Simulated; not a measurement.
**Cl: the effect of functional**

The system is Cl.

```
Cl
1.0
     3.08080   -2.20407    0.00000
     3.08080    2.20407    0.00000
     0.00000    0.00000    8.04240
Cl
4
Cartesian
  3.0808 0.5731 3.2170
  3.0808 1.6310 7.2382
  3.0808 -0.5731 4.8254
  3.0808 -1.6310 0.8042
```

The cell isn't the ideal one: volume scaled by 0.94.

Alike in all runs:

| Quantity | Value |
| --- | --- |
| Program | unnamed code |
| Task | single point |
| Potentials or basis | all-electron LAPW, scalar-relativistic |
| Basis error allowed | 0.002 eV/atom |
| k mesh | 7 × 7 × 4 |
| Occupations | fermi-dirac, width 0.05 eV |
| Spin | no spin polarisation |

```csv
functional,cutoff,gap on the mesh (eV),pressure (GPa),largest force (eV/Å)
LDA,295 eV (chosen from the basis error),2.56,-0.8,0.63
PBEsol,294 eV (chosen from the basis error),?,?,?
r2SCAN,294 eV (chosen from the basis error),3.12,1.3,0.60
```

What does the run with functional PBEsol give?

gap on the mesh 2.66 eV; pressure 1.0 GPa; largest force 0.65 eV/Å.

Caveats: an odd mesh through Γ misses points on the zone boundary, where band edges often lie.

Wall times with 4 atoms in the input: PBEsol single point, 16 s; LDA single point, 16 s; r2SCAN single point, 20 s. They ran on 2 threads of Arm Neoverse V2. This isn't a like-for-like benchmark. The hosts were shared, so the times are rough. The program was a development build.
